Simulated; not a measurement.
# BaS (Fm-3m): cell relaxations under several functionals, by script

Wanted for BaS (Fm-3m): cell relaxations under several functionals.

Computed with an electronic-structure code, driven from Python. The levels of theory stand in the script.

## Step 1: The structure

It takes space group Fm-3m (No. 225, cubic). Conventional cell: a = 6.388 Å, b = 6.388 Å, c = 6.388 Å, α = 90.00°, β = 90.00°, γ = 90.00°. Ba (site symmetry m-3m) has 6 S at 3.19 Å as nearest neighbours. S (site symmetry m-3m) is surrounded by 6 Ba at 3.19 Å.

No structure file is read: the coordinates are typed or built in the script.

## Step 2: The code

bas.py

```python
"""How the lattice of BaS depends on the functional."""

import warnings

import dft as az
import numpy as np

def edges_and_angles(cell):
    cell = np.asarray(cell)
    a, b, c = np.linalg.norm(cell, axis=1)
    cosines = cell[1] @ cell[2] / (b * c), cell[0] @ cell[2] / (a * c), cell[0] @ cell[1] / (a * b)
    return (a, b, c, *np.degrees(np.arccos(cosines)))


def main() -> None:
    warnings.simplefilter("ignore", az.DeckWarning)

    cell = (
        az.Lattice.fcc(6.3875)
        .space_group(225)
        .atom("Ba", (0.0, 0.0, 0.0))
        .atom("S", (0.5, 0.0, 0.0))
        .primitive()
    )

    base = (
        cell.calculation()
        .basis(380)
        .kpoints(7, shift=0.5)
        .occupations("fixed")
        .mixing("broyden", beta=0.7)
        .scf(algorithm="density_mixing")
        .relax(cell=True, force_tolerance=0.01, max_steps=40, max_displacement=0.05)
    )

    levels = [("pbesol", "none"), ("revpbe", "d3bj"), ("pbe", "d4"), ("rpbe", "none")]
    print("level            a       b       c    alpha   beta  gamma  V/atom  steps")
    for name, dispersion in levels:
        seen = []
        run = base.functional(name, dispersion=dispersion).session().plan()
        done = run.execute(on_event=lambda e: seen.append(e) if e["event"] == "relax_step" else None)
        cell = done.lattice.cell_ang
        label = name if dispersion == "none" else f"{name}+{dispersion}"
        print("{:13s} {:7.4f} {:7.4f} {:7.4f} {:6.2f} {:6.2f} {:6.2f}".format(label, *edges_and_angles(cell)), f"{abs(np.linalg.det(cell)) / len(done.lattice.sites):7.3f} {len(seen):5d}")


if __name__ == "__main__":
    main()
```

## Step 3: Launch

The run is started by

```
$ python bas.py
```

**Question.** Rank the levels of theory by the volume of the relaxed cell.

**Answer**, as computed:

| quantity | value |
| --- | --- |
| runs compared | 4 |
| relaxed volume | 31.75 (pbesol) to 34.54 Å³/atom (rpbe) |
| gap on the mesh | 2.24 (pbesol) to 2.60 eV (rpbe) |

In words: From smallest to largest: PBEsol (31.75 Å³ an atom, -2.5 % against the start), revPBE+D3BJ (32.14 Å³ an atom, -1.3 % against the start), PBE+D4 (32.29 Å³ an atom, -0.9 % against the start) and RPBE (34.54 Å³ an atom, +6.0 % against the start). The spread is 8.8 % in volume. In run 1, the volume shrank by 2.5 % over 2 moves, and the space group stayed Fm-3m. In run 4, the volume grew by 6.0 % over 2 moves, and the space group stayed Fm-3m. The cutoff lies under the one recommended for these potentials. Forces vanish by symmetry, so the ions can't move, and the end may be a saddle. The mesh has less symmetry than the crystal, which the program warned of. Edges and angles that the script prints are those of the cell as typed, here a primitive one.

**Sources of the measured values.**

Barium sulfide (BaS), rock-salt phase: experimental values

The values concern crystalline BaS in the rock-salt structure (Fm-3m), the stable form at ambient pressure. All except the X-ray emission energy are compiled in reference works and serve as general benchmarks, not as fine tests.

The cubic cell edge is 6.3875 Å at 294.15 K [5]; other compiled values are 6.384 Å [3] and 6.39 Å [4]. Thermal expansion makes the room-temperature edge larger than that of a static lattice at zero kelvin, by roughly 0.01–0.02 Å, and zero-point motion adds a smaller expansion. The compiled density is 4.25 g/cm³ [14], slightly below the value of about 4.3 g/cm³ that the cell edge implies.

The standard enthalpy of formation from the elements is −460.2 kJ/mol at 298 K [7], also compiled as −460 kJ/mol [8] and −460.0 kJ/mol [9]. The standard entropy is 78.2 ± 1.3 J/(K mol) at 298 K [1], with the same central value in a second work [2]. The molar heat capacity Cp is 49.4 J/(K mol) at 298.15 K [12].

At 2 K, the indirect gap from the valence band at Γ to the conduction band at X is 3.806 eV, and the direct gaps are 3.941 eV at X and 5.229 eV at Γ [3]. These are optical energies, probably of excitonic structures, so the corresponding quasiparticle gaps should be somewhat larger. A band gap of 3.78 eV is also compiled [11]. The excitonic absorption edge, read at the point of maximum slope, lies at approximately 4 eV [10]. Exciton binding places such an edge below the corresponding quasiparticle gap, and zero-point motion is expected to lower it further relative to a static-lattice calculation.

For the infrared-active mode, one work gives TO and LO wavenumbers of 158 and 230 cm⁻¹ [6], another 150 and 246 cm⁻¹ from infrared reflection [3]. The LO–TO splitting is thus 72 or 96 cm⁻¹. The static dielectric constant from infrared reflection is 11.3 [3].

In soft X-ray emission at the S L2,3 edge, a feature at about 147.1 ± 0.1 eV is assigned to emission involving bands derived from Ba 5p, after alignment of the measured and calculated energy scales [15]. The sample was commercial 99.7% powder, pressed on carbon tape and handled without air exposure. This is an absolute emission energy, not a depth below the valence band maximum.

Three values call for caution. A doublet splitting of 0.17 eV at the absorption edge is ascribed to the Γ exciton [10], but the edge lies near the direct gap at X, far below that at Γ, so the label is doubtful. An old cohesive energy of 226 kcal/mol, relative to neutral atoms [16], exceeds the roughly 220 kcal/mol implied by the formation enthalpy and usual atomization data. The dielectric constant of 19.27 at 1 MHz [13] is an old value, well above the later 11.3, and is unsuitable as a benchmark.

Sources

[1] a printed reference work, on thermochemical data of barium and beryllium compounds
[2] a printed reference work, on standard thermodynamic properties of inorganic substances
[3] a printed reference work, on optical properties of alkaline earth chalcogenide phosphors
[4] a printed reference work, on common cubic crystal structures and lattice constants
[5] a printed reference work, on lattice parameters of rock-salt type crystals
[6] a printed reference work, on refractive indices and optical phonon modes of crystals
[7] a printed reference work, on standard thermochemical data of inorganic substances
[8] a printed reference work, on thermodynamic functions of common elements and compounds
[9] a printed reference work, on standard thermodynamic data of inorganic compounds
[10] a printed reference work, on vacuum ultraviolet spectra of alkaline-earth sulphides
[11] a printed reference work, on electroluminescence in alkaline earth sulphide phosphors
[12] a printed reference work, on standard thermochemical properties of inorganic substances
[13] a printed reference work, on properties of refractory silicides, sulfides and tellurides
[14] a printed reference work, on physical properties of inorganic compounds
[15] "Satellite-Dominated Sulfur L2,3 X-ray Emission of Alkaline Earth Metal Sulfides" (2023, doi:10.1021/acsomega.2c07228)
[16] a printed reference work, on cohesive energies of ionic crystals

Time and hardware: 5 timed runs behind this (inputs of 2 atoms) took 5.5 to 25 s of wall time each (median 5.8 s), on one thread of Arm Neoverse V1. The hosts were shared, so the times are rough. The program was a development build.
